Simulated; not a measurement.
# A failing phonon run on BN

All numbers below come from an electronic-structure code, DFT PBEsol, scalar-relativistic, plane waves, PAW.

Launched with:
```bash
dft run input.yaml --threads 1 --pin off --max-ram 3072MiB --backend cpu --events-out ev --progress --plain --runs-dir out
```

Input (bare energies are in eV):
```yaml
crystal:
  lattice:
    - [0.0, 3.5696232217, 2.1677973122]
    - [1.2524391564, 0.0, 2.1677973122]
    - [1.2524391564, 3.5696232217, 0.0]
  atoms:
    - { symbol: B, position: [6.55587e-05, 6.55587e-05, 0.9999344413] }
    - { symbol: "N", position: [0.6666344313, 0.6666344313, 0.3333655687] }
basis:
  ecutwfc: 420
kpoints:
  mp_grid: { grid: [12, 12, 12] }
hamiltonian:
  xc: pbesol
scf:
  occupations: { method: fixed }
  max_iter: 100
output:
  eigenvalues: true
phonons:
  method: fd
  dielectric: false
  amplitude: 0.01
```

The program ended with:
```
Error: invalid value for `phonons.supercell`: required by the finite-displacement method on a deck with neither qmesh nor qpoints — the diagonal repeat sets the real-space truncation of the force constants; set supercell: [n1, n2, n3], or qmesh: [n1, n2, n3] to solve the wavevectors of that mesh each in its own smallest supercell, or method: dfpt for the supercell-free response
```

Problem. What in the input causes this, and what does a sound run give?

Solution. The cause is finite displacements with the supercell key left out of the input. With this input instead (crystal left out)
```yaml
basis:
  ecutwfc: 420
kpoints:
  mp_grid: { grid: [12, 12, 12] }
hamiltonian:
  xc: pbesol
scf:
  occupations: { method: fixed }
output:
  eigenvalues: true
phonons:
  method: dfpt
  dielectric: true
  rigid_motions: translations
```
the run finishes and gives the optical modes at Γ (cm⁻¹, by rank, those that always equal the one before left out, no LO field; i marks imaginary), ε∞ and the mean Born charge of atom 1:
| setting | mode 1 | mode 2 | ε∞ | Z* of atom 1 |
| --- | --- | --- | --- | --- |
| reference run | 760 | 1363 | 3.86 | 2.00 |
The crystal is built of layers and no dispersion correction was added, so the binding between them is poorly described, and with it their spacing and whatever depends on it.

This form isn't the usual stable structure of the compound.

Cost: 2 runs of about 1.8 core-minutes in all, on Intel Xeon Processor @ 2.70GHz (shared hosts).